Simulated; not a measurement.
P: the effect of functional

P, a slab with vacuum:

```
P
1.0
     3.32694    0.00000    0.00000
     0.00000   35.31573    0.00000
     0.00000    0.00000    4.69304
P
4
Direct
  0.50000 0.97026 0.90785
  0.50000 0.02974 0.09215
  0.00000 0.02974 0.40785
  0.00000 0.97026 0.59215
```

The cell isn't the ideal one: volume scaled by 1.04.

Alike in all runs:

```yaml
Program: an electronic-structure code
Task: single point
Potentials_or_basis: all-electron LAPW, scalar-relativistic
Basis_error_allowed: 0.002 eV/atom
k_mesh: 8 × 1 × 6
Occupations: fermi-dirac, width 0.05 eV
Spin: no spin polarisation
```

```csv
functional,cutoff,gap on the mesh (eV),largest force (eV/Å)
LDA,216 eV (chosen from the basis error),0.87,0.28
PBEsol,215 eV (chosen from the basis error),?,?
r2SCAN,215 eV (chosen from the basis error),1.13,0.22
```

What does the run with functional PBEsol give?

gap on the mesh 0.91 eV; largest force 0.20 eV/Å.

A k mesh can miss the band edges.

Time and hardware: 3 timed runs behind this (inputs of 4 atoms) needed 13 to 21 s of wall time each, on 2 threads of Intel Xeon 6975P-C (Granite Rapids). The hosts were shared, so the times are rough. The program was a development build.
